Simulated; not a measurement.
Bulk crystal (MoP₄) after relaxation:

```yaml
crystal:
  lattice:
    - [2.67090, -5.60655, -0.00187]
    - [2.67090, 5.60655, -0.00187]
    - [-2.06648, 0.00000, 5.48362]
  atoms:
    - { symbol: Mo, position: [0.94107, 0.05893, 0.25000] }
    - { symbol: Mo, position: [0.05893, 0.94107, 0.75000] }
    - { symbol: P, position: [0.18422, 0.37307, 0.68273] }
    - { symbol: P, position: [0.62693, 0.81578, 0.81727] }
    - { symbol: P, position: [0.81578, 0.62693, 0.31727] }
    - { symbol: P, position: [0.37307, 0.18422, 0.18273] }
    - { symbol: P, position: [0.05535, 0.49925, 0.18941] }
    - { symbol: P, position: [0.50075, 0.94465, 0.31059] }
    - { symbol: P, position: [0.94465, 0.50075, 0.81059] }
    - { symbol: P, position: [0.49925, 0.05535, 0.68941] }
```

Miller indices refer to the conventional cell of C2/c (No. 15), a = 5.342 Å, b = 11.213 Å, c = 5.860 Å, α = 90.00°, β = 110.69°, γ = 90.00°.

Theory: DFT PBE, scalar-relativistic, plane waves, PAW. Cutoff 420 eV, Gaussian smearing of 0.10 eV, no spin polarisation. A dipole correction acts along the normal.

A relaxed slab with low-index faces, about a nanometre thick, has these properties:

```
Surface energy (mean of both faces) : 1.94 J/m²
Work function                       : 3.90 eV
```

Problem. Which low-index plane was cut, and which atoms end it?

Solution. The (010) plane, with Mo in the top plane and Mo in the bottom one as cut, before relaxation. The planes from bottom to top: Mo, P2, P2, P2, P2, Mo, Mo, P2, P2, P2, P2, Mo.

Wall times, where recorded: PBE single point (2 runs, 10 to 20 atoms), 30 s to 2.4 min each; PBE cell relaxation (10 atoms), 2.2 min; PBE relaxation (20 atoms), 10 min. They ran on 2 threads of Arm Neoverse V2. Launch command: `dft run input.yaml --threads 2 --pin off --max-ram 5120MiB --backend cpu --events-out ev --progress --plain --runs-dir out`. This isn't a like-for-like benchmark. The hosts were shared, and the program was a development build.
